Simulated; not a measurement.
**PdTeSe: strain energy, fitted**

PdTeSe, P3m1, a = 3.958 Å, c = 5.018 Å. The structure is a Materials Project entry; whether it is the stable form wasn't checked. The program: PBE, PAW, 420 eV, Γ-centred 12×12×8 mesh on 3 atoms, Gaussian smearing 0.10 eV; no spin polarisation. Series: strain along c alone, the other axes held, atoms relaxed; x is the strain in per cent. y is the free energy over the unstrained cell, V0 = 22.699 Å³/atom.

| x (%) | y (meV/atom) |
| --- | --- |
| -6.0 | 20.46 |
| -4.0 | 8.43 |
| -2.0 | ? |
| 0.0 | 0.00 |
| 2.0 | 1.65 |
| 4.0 | 5.82 |
| 6.0 | 11.54 |

Fit y = c2 x² + c3 x³ to the other rows, turn c2 into a modulus, and predict the missing energy.

Least squares on the rows shown. y = 0.44463 x² − 0.020624 x³. In eV per unit strain² c2 is 4.446; this is C33 with relaxed ions (E = ½ C33 V0 ε²): 2 × 4.446 × 160.2 / (22.699) = 63 GPa. At x = -2.0 the fit asked for gives 1.94 meV/atom. The run gave 1.92 meV/atom, so the fit is 0.02 meV/atom too high, within the rms miss on the fitted rows (0.02 meV/atom).

Wall-clock times with 3 atoms in the input, where recorded: PBE single point, 24 s; PBE relaxation (6 runs), 33 to 55 s each. They ran on one thread (processor not recorded). This isn't a like-for-like benchmark. The program was a development build.
